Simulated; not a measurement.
Elastic constants of VRu at 10 GPa (stress–strain coefficients): input and output

All numbers below come from DFT PBEsol, scalar-relativistic, plane waves, PAW.

Launched with:
```bash
dft run input.yaml --threads 1 --pin off --max-ram 3072MiB --backend cpu --events-out ev --progress --plain --runs-dir out
```

Input (bare energies are in eV):
```yaml
crystal:
  lattice:
    - [2.9380463221, 0.0, 0.0]
    - [0.0, 2.9380463221, 0.0]
    - [0.0, 0.0, 2.9380463221]
  atoms:
    - { symbol: V, position: [0.5, 0.5, 0.5] }
    - { symbol: Ru, position: [0.0, 0.0, 0.0] }
basis:
  ecutwfc: 420
kpoints:
  mp_grid: { grid: [14, 14, 14] }
hamiltonian:
  xc: pbesol
scf:
  occupations: { method: gaussian, width: 0.2 }
output:
  forces: true
  stress: true
  eigenvalues: true
elastic:
  mode: relaxed_ion
  amplitude: 0.005
```

From the output:
```
--- Elastic constants: 2 strain directions × 4 members + reference (group order 48) ---
  dense FFT box of the reference and of every strained cell: 20×20×20
  strains applied: 11, 23; error gains: componentwise 1.00 (the most a stress slope's error grows in a printed constant), spectral 1.73 (1 for all six strains in a standard setting)
  C = ∂σ_k/∂η_j (tension-positive GPa; Voigt order 11 22 33 23 13 12):
       414.635    268.317    268.317     -0.000     -0.000     -0.000
       268.317    414.635    268.317     -0.000     -0.000     -0.000
       268.317    268.317    414.635     -0.000     -0.000     -0.000
        -0.000     -0.000     -0.000    122.588      0.000      0.000
         0.000      0.000     -0.000      0.000    122.588      0.000
         0.000     -0.000      0.000      0.000      0.000    122.588
  reference stress σ⁰ (GPa):    -10.000    -10.000    -10.000      0.000     -0.000     -0.000
  C* (energy form; C + prestress term) asymmetry max|C*_kj − C*_jk| = 1.137e-13 GPa — a small one proves nothing (zero by symmetry where the batch's group is 432, −43m or m−3m); a large one is finite-difference/SCF noise where every solve ...
  moduli (Voigt/Reuss/Hill, GPa): K = 317.09/317.09/317.09   G = 102.82/96.51/99.66   E = 270.63   ν = 0.358
  mechanically stable: yes (min eigenvalue of sym C = 122.59 GPa)
  strain η (Voigt 11):  stress-route row diagonal C_11 = 414.63 GPa, energy-path curvature d²(F+E_count+ΔE)/dδ²/Ω₀ = 414.66 GPa
    cells at ±δ against ±2δ: C11 414.30 and 413.31 GPa, apart by 0.24 % of the column's largest entry
         δ    σ_11 (GPa) F (eV) n_scf n_hpsi n_pw
    -1.000e-2     -14.3068       -8702.2105233       9  103018    508   relax 0 steps, max|allowed force component| 2.60e-29 eV/Å
    -5.000e-3     -12.1148       -8702.2209705       5   87744    508   relax 0 steps, max|allowed force component| 2.59e-28 eV/Å
     5.000e-3      -7.9717       -8702.2368249       6  103643    514   relax 0 steps, max|allowed force component| 2.28e-28 eV/Å
     1.000e-2      -6.0406       -8702.2423606       8   92389    514   relax 0 steps, max|allowed force component| 2.43e-28 eV/Å
  strain η (Voigt 23):  stress-route row diagonal C_44 = 122.59 GPa, energy-path curvature d²(F+E_count+ΔE)/dδ²/Ω₀ = 127.53 GPa
    cells at ±δ against ±2δ: C44 122.56 and 122.49 GPa, apart by 0.06 % of the column's largest entry
         δ    σ_23 (GPa) F (eV) n_scf n_hpsi n_pw
    -1.000e-2      -1.2249       -8702.2287095       8  159208    512   relax 0 steps, max|allowed force component| 1.96e-28 eV/Å
    -5.000e-3      -0.6128       -8702.2294666       4  116718    512   relax 0 steps, max|allowed force component| 6.71e-30 eV/Å
     5.000e-3       0.6128       -8702.2294666       4  116611    512   relax 0 steps, max|allowed force component| 2.52e-29 eV/Å
     1.000e-2       1.2249       -8702.2287095       7  141629    512   relax 0 steps, max|allowed force component| 2.08e-28 eV/Å
```

Time: 39 s on 1 thread of Intel(R) Xeon(R) 6975P-C (Granite Rapids), on a shared host, peak memory 0.53 GiB.

In a metal, frequencies and elastic constants depend on the k mesh and the smearing, soft modes and shear constants most. Other phases may be more stable at this pressure.